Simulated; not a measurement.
## How far is PAW off for YS?

```
CELL_PARAMETERS angstrom
0.00000 2.74365 2.74365
2.74365 0.00000 2.74365
2.74365 2.74365 0.00000
ATOMIC_POSITIONS crystal
Y 0.50000 0.50000 0.50000
S 0.00000 0.00000 0.00000
```

Atoms are numbered in the order listed.

The cell is COD entry 1539528, as deposited and not checked against the literature; nothing was relaxed.

Spin polarisation is left out, and whether a magnetic state lies lower isn't shown here.

Methods: DFT, PBEsol, PAW with the program's default frozen-core files, scalar-relativistic; DFT, PBEsol, all-electron LAPW, scalar-relativistic.

For PAW: a Γ-centred 8×8×8 k mesh, Fermi–Dirac smearing of 0.01 eV, cutoff 420 eV, no spin polarisation; the PAW files were made with PBE, and the program remakes their frozen cores for this functional. LAPW targets a basis error of 0.25 meV/atom. The runs share mesh, smearing and spin set-up. Plane-wave (PAW) pressures include the program's estimate of the Pulay term.

Stress and pressure are positive in compression.

Levels count from the Fermi level.

```
                      quantity     PAW    LAPW
                pressure (GPa)   -1.43   -1.42
highest filled level at X (eV)  -2.352  -2.352
  lowest empty level at X (eV)   1.912   1.912
highest filled level at L (eV)  -5.233  -5.234
  lowest empty level at L (eV)   2.003   2.003
highest filled level at Γ (eV)  -0.183  -0.183
```

PAW's pressure differs from the LAPW value by about 0.01 GPa or less.

Of two timed runs behind this (inputs of 2 atoms), the shorter took 2.4 s of wall time and the longer 7 s, on one thread of Intel Xeon Platinum 8488C (Sapphire Rapids). Launch command: `dft run input.yaml --threads 1 --pin off --max-ram 2048MiB --backend cpu --events-out ev --progress --plain --runs-dir out`. The hosts were shared, and the program was a development build.
